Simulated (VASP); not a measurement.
Runs of VASP 6.6.1 on W7S16 (a cell with a defect). The cell holds a defect, 23 atoms: a = 6.306 Å, b = 6.306 Å, c = 12.323 Å, α = 90.00°, β = 90.00°, γ = 120.00°. 

```csv
task,spin,fixed moment (μB),cell,gap on the mesh (eV),moment (μB),largest force (eV/Å)
single point,"collinear, ferromagnetic start",-,as given,none,0.78,0.91
relaxation of the atoms,"collinear, ferromagnetic start",-,atoms relaxed,none,(b),0.01
single point,"collinear, ferromagnetic start",1,as given,-,1.00,(a)
single point,off,-,as given,none,-,0.88
single point,"collinear, ferromagnetic start",3,as given,-,3.00,0.86
```

Alike in all rows: level PBEsol; potentials or basis VASP PAW PBE potentials, release 64 (W_sv, S); k mesh 3 × 3 × 2; cutoff (eV) 350; smearing gaussian 0.03 eV; the mesh is coarse, so values aren't converged.

Task: Estimate the missing entries.

Result: (a) 0.87; (b) 0.77.

Caveats: all runs use coarse meshes; the cell is charged against a uniform background, so pressure and absolute levels hang on convention; the PAW data sets were made with another functional, which shifts forces and pressure a little; the total moment is fixed, so each spin has its own Fermi level (some runs).

A k mesh can miss the band edges, and the runs leave out spin-orbit coupling on W.

A gap of «none» marks a metal or a gap under the smearing width.

Wall times with 23 atoms in the input: PBEsol single point (4 runs), 1.7 to 3 min each; PBEsol relaxation, 11 min. They ran on 4 MPI ranks of Intel Xeon 6975P-C (Granite Rapids). Launch command: `mpirun -np 4 vasp_std > vasp.out`. Each time covers all that its run computed. The hosts were shared with other jobs, which can slow a run.
